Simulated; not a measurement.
Input of a run:

The input input.yaml:

```yaml
crystal:
  lattice:
    - [3.724, 0.0, 0.0]
    - [-1.862, 3.2250786037, 0.0]
    - [0.0, 0.0, 5.062]
  atoms:
    - { symbol: Pt, position: [0.0, 0.0, 0.0] }
    - { symbol: Se, position: [0.6666666667, 0.3333333333, 0.75] }
    - { symbol: Se, position: [0.3333333333, 0.6666666667, 0.25] }
hamiltonian:
  xc: rpbe
  pseudopotentials: { kind: paw }
kpoints:
  mp_grid: { grid: [8, 8, 5] }
scf:
  occupations: { method: fermi_dirac, width: 0.05 }
output:
  forces: true
  stress: true
  write_density: true
  write_potential: true
  elf: true
  volumetric_format: npy
relax:
  f_tol: 0.01
  max_steps: 40
  cell: { stress_tol: 0.05 }
```

Potentials or basis: built-in PAW.

The run is started by

```console
$ dft run input.yaml --threads 2 --pin off --max-ram 5632MiB --backend cpu --events-out ev --progress --plain --runs-dir out
```

What does it give for the space group after relaxing (to 0.05 Å)?

P-3m1 (No. 164).

Estimate the relaxed volume.

32.83 Å³/atom.

What does it give for the relaxed cell?

a = 3.778 Å, b = 3.778 Å, c = 7.967 Å, α = 90.00°, β = 90.00°, γ = 120.00°.

What does it give for the band gap on the k mesh?

1.28 eV, indirect (least direct gap 1.45 eV).

The path:
```tsv
step	energy change (eV)	largest force (eV/Å)	volume (Å³)
1	0.0000	0.6413	60.80
2	-0.1524	0.2587	69.00
3	-0.2018	0.0198	70.36
4	-0.2344	0.0457	72.11
5	-0.2438	0.0931	74.58
6	-0.2454	0.0059	74.59
7	-0.2454	0.0036	74.67
8	-0.2684	0.0017	74.67
9	-0.2918	0.0439	77.60
10	-0.3084	0.0345	80.49
11	-0.3177	0.0263	83.42
12	-0.3188	0.0026	84.91
13	-0.3262	0.0047	84.91
14	-0.3307	0.0016	86.85
15	-0.3348	0.0203	89.94
16	-0.3362	0.0272	92.67
17	-0.3362	0.0010	93.28
18	-0.3382	0.0017	93.28
19	-0.3386	0.0050	94.60
20	-0.3388	0.0092	96.90
21	-0.3387	0.0051	98.30
22	-0.3387	0.0009	98.49
23	-0.3393	0.0010	98.49
```

Caveat: the volume moved by over 15 %; odd divisions of the mesh miss points on the zone boundary, where band edges often lie, so the gap on the mesh can be too wide; the plane-wave basis is chosen anew once the cell has moved, so the energies of steps on either side of that aren't comparable; spin-orbit coupling is left out, which moves the levels of the heavy elements; this functional lacks dispersion, which binds the layers, so the pressure and a relaxed spacing across them are unreliable, and here the layers came unbound; the volume moved by +62 % from the deposited cell, more than functionals usually miss; the PAW data sets come from PBE, with cores solved anew for the run's functional, which leaves a small shift of forces and pressure. As with any semilocal functional, this RPBE gap is likely too small.

The RPBE cell relaxation behind this (3 atoms in its input) took 3.7 min on 2 threads of Intel Xeon at 2.5 GHz (Skylake/Cascade Lake), with a peak memory of 0.48 GiB. The host was shared with other jobs. The program was a development build.
